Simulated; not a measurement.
## Calculated gradients around a point defect for AlH3 with oxygen replacing H

Defect: oxygen replacing H, cell charge -1, 48 atoms; a supercell of AlH3 (space group Pnnm) built from a Materials Project structure (computed, not necessarily an observed phase), with the ions relaxed around the defect (PBE).

```
CELL_PARAMETERS angstrom
0.00000 7.34038 5.74767
5.37912 0.00000 5.74767
5.37912 7.34038 0.00000
ATOMIC_POSITIONS crystal
Al 0.09564 0.89532 0.82107
Al 0.60737 0.40018 0.30834
Al 0.90479 0.09720 0.18382
Al 0.40214 0.60742 0.68218
Al 0.43757 0.06321 0.14909
Al 0.94077 0.56109 0.64631
Al 0.01492 0.47847 0.99309
Al 0.49194 0.01231 0.50731
Al 0.06295 0.44058 0.34553
Al 0.56233 0.93911 0.85260
Al 0.24652 0.75052 0.25132
Al 0.75238 0.25019 0.74810
O 0.06990 0.23050 0.03118
H 0.54184 0.76398 0.55091
H 0.75889 0.22459 0.37891
H 0.26758 0.72918 0.87332
H 0.47570 0.01437 0.32361
H 0.99021 0.51599 0.80535
H 0.24780 0.04553 0.67577
H 0.76174 0.54338 0.15172
H 0.04147 0.90466 0.26224
H 0.56529 0.43803 0.73803
H 0.38963 0.12422 0.97637
H 0.88351 0.62309 0.47707
H 0.28346 0.91724 0.29230
H 0.79129 0.41107 0.79238
H 0.11801 0.37551 0.51831
H 0.61998 0.87617 0.02389
H 0.01142 0.51085 0.17974
H 0.50650 0.00088 0.69152
H 0.96135 0.97220 0.02985
H 0.51514 0.51565 0.48496
H 0.23706 0.78105 0.62376
H 0.71769 0.26423 0.13951
H 0.94361 0.06608 0.75308
H 0.43936 0.57112 0.25995
H 0.90770 0.29560 0.50084
H 0.40475 0.79759 0.00530
H 0.59741 0.20385 0.99525
H 0.09703 0.70246 0.49739
H 0.44459 0.25794 0.46623
H 0.96544 0.73070 0.94155
H 0.22177 0.57941 0.20448
H 0.71514 0.08622 0.70576
H 0.25748 0.46290 0.82064
H 0.73338 0.96402 0.34914
H 0.24983 0.25284 0.24489
H 0.74772 0.75129 0.74602
```

Sites (sets of like atoms) are named by element and the number of their first atom in this list.

The defect sits at fractional position (0.0699, 0.2305, 0.0312).

Method: Kohn–Sham DFT, PBE, plane waves and PAW, scalar-relativistic, 420 eV cutoff, Γ-centred 3×3×3 k-points, Fermi–Dirac smearing 0.01 eV, cell charge -1.

Conventions: |V_zz| ≥ |V_yy| ≥ |V_xx|, η = (V_xx − V_yy)/V_zz, C_Q = eQV_zz/h.

Moments used: Q(17O) = -25.58 mb; Q(27Al) = 146.6 mb; Q(2H) = 2.858 mb.

The last gradient column comes from a run on the pure host: its own cell of 24 atoms at the same lattice, PBE, 5×4×5 k-points, ions relaxed with PBE. Small differences can come from the two k-meshes.

(1) What gradients do the nuclei at and around the defect feel?

## Answers

(1) The run is not spin-polarised.

| site | atoms alike | distance (Å) | V_zz (10²¹ V/m²) | η | C_Q (MHz) | V_zz (η) in the pure host |
| --- | --- | --- | --- | --- | --- | --- |
| O | 1 | 0.00 | 3.52 | 0.65 | -2.18 | H 1.18 (0.24) |
| Al3 | 1 | 1.72 | -3.48 | 0.23 | -12.4 | -0.73 (0.57) |
| Al7 | 1 | 1.72 | -4.14 | 0.35 | -14.7 | 0.92 (0.02) |
| H45 | 1 | 2.42 | 1.34 | 0.16 | 0.092 | 1.18 (0.24) |
| H23 | 1 | 2.46 | 0.66 | 0.99 | 0.045 | -0.61 (0.79) |
| H18 | 1 | 2.56 | 1.59 | 0.02 | 0.110 | 1.49 (0.02) |
| H21 | 1 | 2.57 | 1.43 | 0.04 | 0.099 | 1.49 (0.02) |
| H15 | 1 | 2.60 | -0.59 | 0.78 | -0.041 | -0.61 (0.79) |
| H31 | 1 | 2.65 | 1.55 | 0.05 | 0.107 | 1.72 (0.00) |
| Al12 | 1 | 4.94 | 0.68 | 0.75 | 2.42 | 0.92 (0.02) |
| H17 | 1 | 5.17 | 1.41 | 0.02 | 0.097 | 1.49 (0.02) |

The nearest sites are listed, then the nearest (where missing) and the farthest of each element: 11 of 48 sites, with |V_zz| up to 1.72 on the others.

Against the pure host, among the host's own atoms, the gradient tensor moves most on Al3 at 1.72 Å, by 4.06 along its most changed direction (V_zz from -0.73 to -3.48, now along another axis); on H17, the farthest listed (5.17 Å), it moves by 0.11. On Al3, Al7 and H23 the largest value lies along another axis than in the host, so the two V_zz can't be compared directly.

The impurity has 2 Al at 1.72 Å, angle 126°.

The defect repeats with the cell of 48 atoms, so it feels its images. Al12 and H17 lie about as near to a second image as to the first, so V_zz and η there (zeros too) aren't those beside a lone defect. A uniform background compensates the cell's charge. Where η is near 1 the sign of V_zz means little.

The relaxation (9 steps) took 13 min of wall time (13 min of CPU time) and 1 GiB at its peak, on 1 thread of Intel Xeon Processor @ 2.50GHz (Skylake/Cascade Lake) (x86_64; 62 cores open to the job, memory cap 3.0 GiB, no GPU), a shared host with a load of 0.9 a core.
